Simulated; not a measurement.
Crystal: CaO.

```xyz
2
Lattice="0.0000 2.4036 2.4036 2.4036 0.0000 2.4036 2.4036 2.4036 0.0000" Properties=species:S:1:pos:R:3 pbc="T T T"
Ca    0.0000    0.0000    0.0000
O     2.4036    2.4036    2.4036
```

The cell is a database's computed one.

Base run:

- Program: an electronic-structure code
- Functional: LDA
- Potentials or basis: all-electron LAPW, scalar-relativistic
- Cutoff: 245 eV (chosen from the basis error)
- Basis error allowed: 0.001 eV/atom
- k mesh: 10 × 10 × 10
- Occupations: fermi-dirac, width 0.05 eV
- Spin: no spin polarisation

Its results: band gap on the k mesh 3.48 eV, indirect (least direct gap 3.86 eV); pressure -7.0 GPa.

Question: The run is repeated on the same cell with these changes: functional from LDA to r2SCAN. What comes out?

Answer: Band gap on the k mesh 4.20 eV, indirect (least direct gap 4.58 eV); pressure -0.9 GPa.

r2SCAN gives the wider gap, since meta-GGAs in the generalised Kohn-Sham scheme recover part of the derivative discontinuity.

Wall-clock times with 2 atoms in the input: LDA band structure, 6.8 s; r2SCAN band structure, 8.7 s. They ran on one thread of Arm Neoverse V2. The times give a sense of scale, and aren't a controlled comparison. The hosts were shared, so the times are rough. The program was a development build.
